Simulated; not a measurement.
A plane-wave DFT run (scalar-relativistic PAW potentials unless the input names others): input and command.

```yaml
crystal:
  lattice:
    - [0.0, 2.8330607998, 2.8330607998]
    - [2.8330607998, 0.0, 2.8330607998]
    - [2.8330607998, 2.8330607998, 0.0]
  atoms:
    - { symbol: Ga, position: [0.0, 0.0, 0.0] }
    - { symbol: As, position: [0.75, 0.75, 0.75] }
basis:
  ecutwfc: 500
kpoints:
  mp_grid: { grid: [8, 8, 8] }
hamiltonian:
  xc: r2scan
scf:
  occupations: { method: gaussian, width: 0.02 }
  max_iter: 3
output:
  forces: true
  eigenvalues: true
  stress: true
```

```bash
dft run input.yaml --threads 8 --pin off --max-ram 20480MiB --backend cpu --events-out ev --progress --plain --runs-dir out
```

Abridged log:
```
Pseudopotentials: kind: paw
Pseudopotential: Ga, paw, valence charge 13, recommended cutoff 500 eV (meta_gga)
Pseudopotential: As, paw, valence charge 15, recommended cutoff 500 eV (meta_gga)
Functional definition: r2SCAN
Crystal: 2 atoms, lattice volume = 45.478 Å³
Basis set: ecut = 500 eV, 1139 PW (Γ), exchange–correlation on 120×120×120 points (64 copies of the dense FFT grid, shifted against one another)
Bands: 18, of which v1, the nominal top of the filled ones, is band 14 counted from 1 (13 counted from 0)
Symmetry: 24 space group operations
Space group: F-43m (ITA 216), of the structure as read, at distance tolerance 3.6e-5 Å
k-points: 29 of 512 (time reversal used)
Initial density: superposition of atomic densities (neutral atoms: chi_scale 0, normalization atom), corrected by the library's trained network
Initial wavefunctions: pseudopotential atomic-orbital guess
Functional: x = r2scan, c = r2scan; τ floored in thin density (d = 2e-4 eV/Å³)
SCF iter   1: F=—  HF=-8655.744687 eV  |F-HF|=—  |Δ(HF+E_count)|=         —  Δρ=7.60e-3  dr2=9.77e-3  dr2_τ=4.32e-3  ethr=1.77e-3  ⟨swp⟩=3.8  Hψ=5028  notcnv=0
SCF iter   2: F=—  HF=-8655.754388 eV  |F-HF|=—  |Δ(HF+E_count)|=   9.70e-3  Δρ=1.74e-3  dr2=1.31e-3  dr2_τ=2.90e-5  ethr=3.49e-5  ⟨swp⟩=2.6  Hψ=3155  notcnv=0
SCF iter   3: F=—  HF=-8655.754266 eV  |F-HF|=—  |Δ(HF+E_count)|=   1.22e-4  Δρ=1.53e-3  dr2=3.80e-4  dr2_τ=3.48e-6  ethr=4.68e-6  ⟨swp⟩=2.0  Hψ=2809  notcnv=0
```

Task: Find the fault.

Result: The fault is too few SCF iterations (scf.max_iter: not typed → 3, the first being the value of the sound run). Setting it back cures it. The log, from which this was withheld above, says: «Error: did not converge after 3 iterations: dr2 = 3.80e-4 (threshold 1.00e-7), under the density mixer `msr1`, which `scf.mixing.algorithm: auto` chose by the deck's other keys (type `scf.mixing.algorithm: msr1` to keep it); raise `scf.max_iter`, which need not help a stalled SCF, or adjust the mixing (`scf.mixing`) or, under a smearing, its width (`scf.occupations.width` …» The run stopped without converging. A reference run on usual settings, whose relaxation ended at this geometry, converged, and the end of its own relaxation has pressure 0.01 GPa, largest force 0.000 eV/Å, gap on the mesh 0.96 eV.

Time: 0.53 s on 8 threads of Intel(R) Xeon(R) Platinum 8488C (Sapphire Rapids), on a shared host, peak memory 0.52 GiB.